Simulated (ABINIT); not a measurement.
A run of ABINIT 10.8.3 (patched build) is set up as follows.

Contents of run.abi:

```
# Pseudopotentials
pp_dirpath "./"
pseudos "Te.GGA_PBE-JTH.xml, In.GGA_PBE-JTH.xml"

# Structure
acell 8.231227049 8.231227049 8.231227049
rprim
     0.0000000000     0.7071067812     0.7071067812
     0.7071067812     0.0000000000     0.7071067812
     0.7071067812     0.7071067812     0.0000000000
ntypat 2
znucl 52 49
natom 2
typat 1 2
xred
     0.5000000000     0.5000000000     0.5000000000
     0.0000000000     0.0000000000     0.0000000000
chkprim 0
chksymtnons 0
tolsym 1.0e-6

# Plane-wave basis
ecut 22.0
pawecutdg 44.0
pawxcdev 0

# k points
kptopt 1
ngkpt 8 8 8
nshiftk 1
shiftk 0.0 0.0 0.0

# Exchange and correlation
ixc 11

# Bands and occupations
nband 14
occopt 3
tsmear 0.05 eV

# SCF cycle
nstep 100
tolvrs 1.0e-9

# Output
iomode 3
prtwf 0
prtden 0
prteig 0
prtebands 0
enunit 2

# Relaxation
ionmov 2
ntime 60
tolmxf 5.0e-5
optcell 2
dilatmx 1.08
ecutsm 0.5
strtarget 3*-1.699465e-04 3*0.0
```

Potentials or basis: JTH PAW PBE v2.0.

Run with:

```console
$ abinit run.abi > log 2>&1
```

Problem. What does it give for the relaxed cell?

Solution. a = 4.306 Å, b = 4.306 Å, c = 4.306 Å, α = 60.00°, β = 60.00°, γ = 60.00°.

Problem. Estimate the band gap on the k mesh.

Solution. None (metal or under the smearing width).

Problem. Estimate the space group after relaxing (to 0.05 Å).

Solution. Fm-3m (No. 225).

Problem. Estimate the relaxed volume.

Solution. 28.23 Å³/atom.

Final structure:
```
CELL_PARAMETERS angstrom
0.00000 3.04498 3.04498
3.04498 0.00000 3.04498
3.04498 3.04498 0.00000
ATOMIC_POSITIONS crystal
Te 0.50000 0.50000 0.50000
In 0.00000 0.00000 0.00000
```

Spin-orbit coupling is left out, which matters for the levels of Te.

Cost: the PBE cell relaxation behind this (2 atoms in its input) needed 1.7 min on one thread of Arm Neoverse V2. The host was shared, so the time is rough.
